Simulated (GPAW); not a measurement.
The system is YbS.

```
Yb S
1.0
     0.00000    2.83850    2.83850
     2.83850    0.00000    2.83850
     2.83850    2.83850    0.00000
Yb S
1 1
Direct
  0.50000 0.50000 0.50000
  0.00000 0.00000 0.00000
```

Base run:

- Program: GPAW 26.7.0
- Functional: r2SCAN
- Potentials or basis: GPAW PAW data sets (gpaw-data 1.2.1)
- Cutoff: 800 eV
- Basis: pw
- k mesh: 6 × 6 × 6
- Occupations: fermi-dirac, width 0.05 eV
- Spin: collinear spin, ferromagnetic start
- Starting moments: [1.0, 0.0] μB

Its results: pressure -3.3 GPa; net moment 0.00 μB per cell.

Question: The run is repeated on the same cell with these changes: functional from r2SCAN to SCAN. What comes out?

Answer: Pressure -4.1 GPa; net moment 0.00 μB per cell.

Caveats: one-centre terms of the f shell are cut off; the PAW data sets were made with another functional, which shifts forces and pressure a little.

Wall-clock times with 2 atoms in the input: r2SCAN band structure, 9.4 min; SCAN band structure, 9.6 min. They ran on one thread of Arm Neoverse V2. Each time covers all that its run computed. The hosts were shared, so the times are rough.
